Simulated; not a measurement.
**GaAs: how strain makes field gradients**

```xyz
2
Lattice="0.0000 2.8268 2.8268 2.8268 0.0000 2.8268 2.8268 2.8268 0.0000" Properties=species:S:1:pos:R:3 pbc="T T T"
Ga    0.0000    0.0000    0.0000
As    4.2403    4.2403    4.2403
```

Atoms are numbered in the order listed.

The cell is COD entry 9008845, as deposited and not checked against the literature; nothing was relaxed.

The calculation used DFT, PBE, all-electron PAW with datasets made for the crystal, scalar-relativistic.

Numerical set-up: a Γ-centred 11×11×11 k mesh, Fermi–Dirac smearing of 0.05 eV, cutoff 220 eV (chosen by the program for this cell), no spin polarisation.

The strain is applied along the Cartesian axes of the cell as listed (γ is the engineering shear, twice εxy = εyz = εzx). Fractional coordinates are held (clamped ions).

The columns are Cartesian components of the electric field gradient at the nuclei, in 10²¹ V/m².

Only quantities that a quadratic follows smoothly over the whole series are listed; rougher ones are left out.

```tsv
γ	Vxy at Ga1	Vxy at As2
-0.0300	-1.27	-1.28
-0.0100	-0.43	-0.42
0.0000	0.00	0.00
0.0100	0.43	0.42
0.0200	0.85	0.83
0.0300	1.28	1.24
```

Question: Fit the series and give the gradient–strain slopes.

Answer: Least-squares fits y = p0 + p1 x + p2 x² to the rows give Vxy at Ga1: p1 = 42.5, p2 = 6; Vxy at As2: p1 = 42, p2 = -24. The slopes p1 are in 10²¹ V/m² per unit strain, for clamped ions.

Question: One run, at γ = -0.0200, is withheld. Predict its row.

Answer: The fits give -0.85, -0.85; the run gave -0.85, -0.85.

Time and hardware: 7 timed runs behind this (inputs of 2 atoms) needed 13 to 18 s of wall time each (median 13 s), on one thread of Arm Neoverse V1 or Intel Xeon 6975P-C (Granite Rapids). Launch command of the longest: `dft run input.yaml --threads 1 --pin off --max-ram 2048MiB --backend cpu --events-out ev --progress --plain --runs-dir out`. The hosts were shared with other jobs. The program was a development build.
